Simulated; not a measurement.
# YSb: hydrostatic pressure series

The calculation used an electronic-structure code, DFT PBEsol, scalar-relativistic, plane waves, PAW. (420 eV cutoff, 12×12×12 k-mesh, Gaussian smearing of 0.10 eV, no spin polarisation)

The relaxed crystal:

```
Y Sb
1.0
     0.00000    3.05851    3.05851
     3.05851    0.00000    3.05851
     3.05851    3.05851    0.00000
Y Sb
1 1
Direct
  0.50000 0.50000 0.50000
  0.00000 0.00000 0.00000
```

Cell and atoms are relaxed at each pressure within the symmetry of the start, at zero temperature, so transitions that lower the symmetry aren't seen. The k-mesh given is that at zero pressure and may differ at others.

(1) Give the structure at -3 GPa.

## Answers

(1)
```
Y Sb
1.0
     0.00000    3.11104    3.11104
     3.11104    0.00000    3.11104
     3.11104    3.11104    0.00000
Y Sb
1 1
Direct
  0.50000 0.50000 0.50000
  0.00000 0.00000 0.00000
```
The structure is cubic, space group Fm-3m (No. 225). The conventional cell has a = 6.222 Å, b = 6.222 Å, c = 6.222 Å, α = 90.00°, β = 90.00°, γ = 90.00°. Y (site symmetry m-3m) is surrounded by 6 Sb at 3.11 Å. Sb (site symmetry m-3m) is surrounded by 6 Y at 3.11 Å.

Time and hardware: 7 of the runs behind this (inputs of 2 atoms) took 11 to 23 s of wall time each (median 13 s), on one thread of Arm Neoverse V2. Among them: PBEsol cell relaxation, 16 s. The hosts were shared, and the program was a development build.
